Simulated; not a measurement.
Theory: DFT PBE, scalar-relativistic, plane waves, PAW. All cells share a 420 eV cutoff and Γ-centred k meshes spaced at most about 0.3 Å⁻¹ (2π included). Spin is collinear.

All energies are static (0 K, no zero-point motion).

Two forms of CrF3 were relaxed alike.

1. (parallel moments up to 2.4 μB)

```
CELL_PARAMETERS angstrom
3.84314 0.00000 0.00000
0.00000 3.84314 0.00000
0.00000 0.00000 3.84314
ATOMIC_POSITIONS crystal
Cr 0.00000 0.00000 0.00000
F 0.50000 0.00000 0.00000
F 0.00000 0.50000 0.00000
F 0.00000 0.00000 0.50000
```

2. (opposed moments near 2.3 μB on the magnetic atoms; signs in the order of the file + − 0 0 0 0 0 0)

```
CELL_PARAMETERS angstrom
2.55175 1.47325 4.43626
-2.55175 1.47325 4.43626
0.00000 -2.94650 4.43626
ATOMIC_POSITIONS crystal
Cr 0.50000 0.50000 0.50000
Cr 0.00000 0.00000 0.00000
F 0.64254 0.85746 0.25000
F 0.14254 0.75000 0.35746
F 0.85746 0.25000 0.64254
F 0.35746 0.14254 0.75000
F 0.75000 0.35746 0.14254
F 0.25000 0.64254 0.85746
```

Task: Which would you expect to be lower, and how large is the difference?

Result: Cell 2 is lower, by 46 meV/atom. Cell 1 has the ReO3 type, space group Pm-3m (No. 221), 14.2 Å³/atom and a gap of 0.40 eV on its mesh; cell 2 has the AlF3 type, space group R-3c (No. 167), 12.5 Å³/atom and a gap of 1.74 eV. Their magnetic states differ too, which can make part of the margin. The denser one is the lower, and pressure would at first widen the difference. In cell 1, Cr has 6 F at 1.92 Å; around F lie 2 Cr at 1.92 Å. In cell 2, Cr is surrounded by 6 F at 1.92 Å; around F lie 2 Cr at 1.92 Å. Origin: cell 1, invented; cell 2, reached from a Materials Project cell.

Kohn–Sham gaps at this level usually fall short of measured ones. No Hubbard U is applied to the 3d shell of Cr. The magnetic state reached may not be the lowest. Cells relaxed within their symmetry can be saddle points. Some candidate types were left out of the draw beforehand, so a known form may be missing.
